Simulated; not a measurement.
CdO2:

```
Cd O
1.0
     3.47623    0.00000    0.00000
    -1.73811    3.01050    0.00000
     0.00000    0.00000    4.14808
Cd O
1 2
Direct
  0.00000 0.00000 0.00000
  0.33333 0.66667 0.24422
  0.66667 0.33333 0.75578
```

The cell comes from a database or a generator and needn't be the stable form of this composition.

Base run:

| Quantity | Value |
| --- | --- |
| Program | unnamed code |
| Functional | PBEsol |
| Potentials or basis | all-electron LAPW, scalar-relativistic |
| Cutoff | 311 eV (chosen from the basis error) |
| Basis error allowed | 0.002 eV/atom |
| k mesh | 9 × 9 × 7 |
| Occupations | fermi-dirac, width 0.05 eV |
| Spin | no spin polarisation |

Its results: pressure -10.5 GPa; largest force 0.310 eV/Å.

After a change of settings the same cell gave: pressure -14.9 GPa; largest force 0.490 eV/Å. Which change was it?
A. k mesh from 9 × 9 × 7 to 7 × 7 × 5
B. functional from PBEsol to r2SCAN
C. functional from PBEsol to LDA

C.

LDA binds more tightly than PBEsol, so the same cell stands under less pressure.

Cost: 4 timed runs behind this (inputs of 3 atoms) took 6.4 to 17 s of wall time each, on 2 threads of Intel Xeon 6975P-C (Granite Rapids) or Intel Xeon Platinum 8488C (Sapphire Rapids). The hosts were shared with other jobs. The program was a development build.
